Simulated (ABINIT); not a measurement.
A calculation with ABINIT 10.8.3 (patched build) of TiGeSb (ASE script, structure typed inline):

The input run.py:

```python
import json, os
import numpy as np
from ase.units import GPa
from ase.calculators.abinit import Abinit, AbinitProfile
from ase import Atoms

atoms = Atoms(['Sb', 'Sb', 'Ge', 'Ge', 'Ti', 'Ti'],
              cell=[[3.7022, 0.0, 0.0], [0.0, 3.7022, 0.0], [0.0, 0.0, 8.2137]],
              scaled_positions=[[0.0, 0.5, 0.38444], [0.5, 0.0, 0.61556], [0.5, 0.5, 0.0], [0.0, 0.0, 0.0], [0.0, 0.5, 0.75125], [0.5, 0.0, 0.24875]],
              pbc=True)

profile = AbinitProfile(command='abinit', pp_paths=[os.path.abspath('pseudos')])
params = dict(
    pps='pawxml', xc='PBE',
    ecut=598.6505,
    pawecutdg=1197.301,
    kptopt=1,
    ngkpt=[7, 7, 4],
    nshiftk=1,
    shiftk=[0.0, 0.0, 0.0],
    ixc=11,
    nband=50,
    occopt=3,
    tsmear=0.05,
    nstep=100,
    tolvrs=1e-09,
    prtwf=0,
    prtden=0,
)

atoms.calc = Abinit(profile=profile, directory='run', **params)
energy = atoms.get_potential_energy()
forces = atoms.get_forces()
stress = atoms.get_stress()
print(f'energy {energy:.6f} eV')
print('forces (eV/A)')
print(np.round(forces, 5))
print('stress (GPa, Voigt, tension positive)', np.round(stress / GPa, 4))
json.dump(dict(energy=energy, forces=forces.tolist(), stress=stress.tolist(), cell=atoms.cell.tolist(), frac=atoms.get_scaled_positions(wrap=False).tolist()), open('results.json', 'w'))
```

Potentials or basis: JTH PAW PBE v2.0.

The run is started by

```console
$ python run.py
```

Q: Write the same calculation in another form: native input, structure typed inline.

A: As run:

run.abi

```
# Pseudopotentials
pp_dirpath "./"
pseudos "Sb.GGA_PBE-JTH.xml, Ge.GGA_PBE-JTH.xml, Ti.GGA_PBE-JTH.xml"

# Structure
acell 3*1.0
rprim
     6.9961440586     0.0000000000     0.0000000000
     0.0000000000     6.9961440586     0.0000000000
     0.0000000000     0.0000000000    15.5216434698
ntypat 3
znucl 51 32 22
natom 6
typat 1 1 2 2 3 3
xred
     0.0000000000     0.5000000000     0.3844400000
     0.5000000000     0.0000000000     0.6155600000
     0.5000000000     0.5000000000     0.0000000000
     0.0000000000     0.0000000000     0.0000000000
     0.0000000000     0.5000000000     0.7512500000
     0.5000000000     0.0000000000     0.2487500000

# Plane-wave basis
ecut 598.650497 eV
pawecutdg 44.0

# k points
kptopt 1
ngkpt 7 7 4
nshiftk 1
shiftk 0.0 0.0 0.0

# Exchange and correlation
ixc 11

# Bands and occupations
nband 50
occopt 3
tsmear 0.05 eV

# SCF cycle
nstep 100
tolvrs 1.0e-9

# Output
iomode 3
prtwf 0
prtden 0
prteig 0
prtebands 0
```

Potentials or basis: JTH PAW PBE v2.0.

Run with:

```sh
$ abinit run.abi > log 2>&1
```

Both were run:

|  | ASE script, structure typed inline | native input, structure typed inline |
| --- | --- | --- |
| Pressure | 1.9 GPa | 1.9 GPa |
| Largest force | 0.083 eV/Å | 0.083 eV/Å |
| Band gap on the k mesh | none (metal or under the smearing width) | none (metal or under the smearing width) |
| Valence electrons inside the program's atomic spheres | Sb 12.53; Ge 12.38; Ti 10.17 | Sb 12.53; Ge 12.38; Ti 10.17 |

Keys that steer only the numerical path or the files written may differ.

Time and hardware: of two timed runs behind this (PBE single point; inputs of 6 atoms), the shorter needed 6.9 min of wall time and the longer 7 min, on one thread of Arm Neoverse V1. The hosts were shared, so the times are rough.
